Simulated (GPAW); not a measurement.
The system is GaN.

```
Ga N
1.0
     3.18000    0.00000    0.00000
    -1.59000    2.75396    0.00000
     0.00000    0.00000    5.16600
Ga N
2 2
Cartesian
  1.5900 0.9180 2.5830
  0.0000 1.8360 0.0000
  1.5900 0.9180 4.5203
  0.0000 1.8360 1.9373
```

| Item | Value |
| --- | --- |
| Program | GPAW 26.7.0 |
| Task | relaxation of cell and atoms |
| Functional | PBEint |
| Potentials or basis | PAW data sets generated in the run's folder for this functional |
| Cutoff | 800 eV |
| Basis | pw |
| k mesh | 7 × 7 × 4 |
| Occupations | fermi-dirac, width 0.05 eV |
| Spin | no spin polarisation |

At the start: pressure 11.6 GPa; volume 11.31 Å³/atom.

Task: How do energy, volume and symmetry change on relaxing?

Result: Over 6 steps the energy falls by 23.9 meV/atom and the volume is 11.93 Å³/atom (+5.4 %); space group P6_3mc (No. 186, to 0.05 Å).

Step by step:
| step | energy change (eV) | largest force (eV/Å) | pressure (GPa) | volume (Å³) |
| --- | --- | --- | --- | --- |
| 1 | 0.0000 | 0.1813 | 11.62 | 45.24 |
| 2 | -0.0296 | 0.0852 | 9.48 | 45.64 |
| 3 | -0.0921 | 0.1163 | 1.23 | 47.40 |
| 4 | -0.0945 | 0.0815 | 0.26 | 47.62 |
| 5 | -0.0954 | 0.0282 | -0.10 | 47.71 |
| 6 | -0.0955 | 0.0030 | -0.06 | 47.70 |

Final structure:
```
Ga N
1.0
     3.23566    0.00000    0.00000
    -1.61783    2.80217    0.00000
     0.00000    0.00000    5.26092
Ga N
2 2
Cartesian
  1.6178 0.9341 2.6249
  0.0000 1.8681 -0.0055
  1.6178 0.9341 4.6088
  0.0000 1.8681 1.9783
```

Caveat: the data sets keep Ga 3d, Li 1s and Be 1s frozen, and some such compounds lay over 1.5 % in volume off other programs; the real-space grid changes only in steps as the cell moves.

Time and hardware: the PBEint cell relaxation behind this (4 atoms in its input) took 2.6 min of wall time on one thread of Arm Neoverse V1. The host was shared with other jobs.
